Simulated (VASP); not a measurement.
Crystal: Al2Os.

```
CELL_PARAMETERS angstrom
-1.57766 1.57766 4.15127
1.57766 -1.57766 4.15127
1.57766 1.57766 -4.15127
ATOMIC_POSITIONS crystal
Al 0.33867 0.33867 0.00000
Al 0.66133 0.66133 0.00000
Os 0.00000 0.00000 0.00000
```

The cell comes from a database or a generator and needn't be the stable form of this composition.

```yaml
Program: VASP 6.6.1
Task: relaxation of cell and atoms
Functional: PBE
Potentials_or_basis: VASP PAW PBE potentials, release 64 (Al, Os)
Cutoff: 600 eV
k_mesh: 8 × 8 × 8
Occupations: gaussian, width 0.1 eV
Spin: no spin polarisation
```

At the start: pressure 4.5 GPa; volume 13.78 Å³/atom.

Question: How do energy, volume and symmetry change on relaxing?

Answer: Over 4 steps the energy falls by 4.3 meV/atom and the volume is 14.08 Å³/atom (+2.2 %); space group I4/mmm (No. 139, to 0.05 Å).

The path:
```
step  energy change (eV)  largest force (eV/Å)  pressure (GPa)  volume (Å³)
   1              0.0000                0.1150            4.51        41.33
   2              0.0166                0.1658           -6.20        43.69
   3             -0.0129                0.0048           -0.02        42.25
   4             -0.0129                0.0024            0.04        42.23
```

Final structure:
```yaml
crystal:
  lattice:
    - [-1.58935, 1.58935, 4.17964]
    - [1.58935, -1.58935, 4.17964]
    - [1.58935, 1.58935, -4.17964]
  atoms:
    - { symbol: Al, position: [0.33840, 0.33840, 0.00000] }
    - { symbol: Al, position: [0.66160, 0.66160, 0.00000] }
    - { symbol: Os, position: [0.00000, 0.00000, 0.00000] }
```

Run time: the PBE cell relaxation behind this (3 atoms in its input) took 1.7 min of wall time on one MPI rank of Intel Xeon Platinum 8559C (Emerald Rapids). Launch command: `mpirun -np 1 vasp_std > vasp.out`. The host was shared with other jobs.
